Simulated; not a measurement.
MnRh: the effect of functional

MnRh:

```
CELL_PARAMETERS angstrom
3.02357 0.00000 0.00000
0.00000 3.02357 0.00000
0.00000 0.00000 3.02357
ATOMIC_POSITIONS crystal
Rh 0.50000 0.50000 0.50000
Mn 0.00000 0.00000 0.00000
```

The cell isn't the ideal one: volume scaled by 0.98.

Alike in all runs:

- Program: an electronic-structure code
- Task: single point
- Potentials or basis: all-electron LAPW, scalar-relativistic
- Cutoff: 281 eV (chosen from the basis error)
- Basis error allowed: 0.001 eV/atom
- k mesh: 9 × 9 × 9
- Occupations: fermi-dirac, width 0.05 eV
- Spin: collinear spin, ferromagnetic start
- Starting moments: [0.6, 4.0] μB

```tsv
functional	pressure (GPa)	moment (μB)
LDA	?	?
PBEsol	-6.9	4.06
r2SCAN	-0.2	4.12
```

Question: What does the run with functional LDA give?

Answer: Pressure -13.4 GPa; moment 4.05 μB.

Time and hardware: 3 timed runs behind this (inputs of 2 atoms) needed 13 to 31 s of wall time each, on 2 threads of Intel Xeon Platinum 8375C (Ice Lake). The hosts were shared with other jobs. The program was a development build.
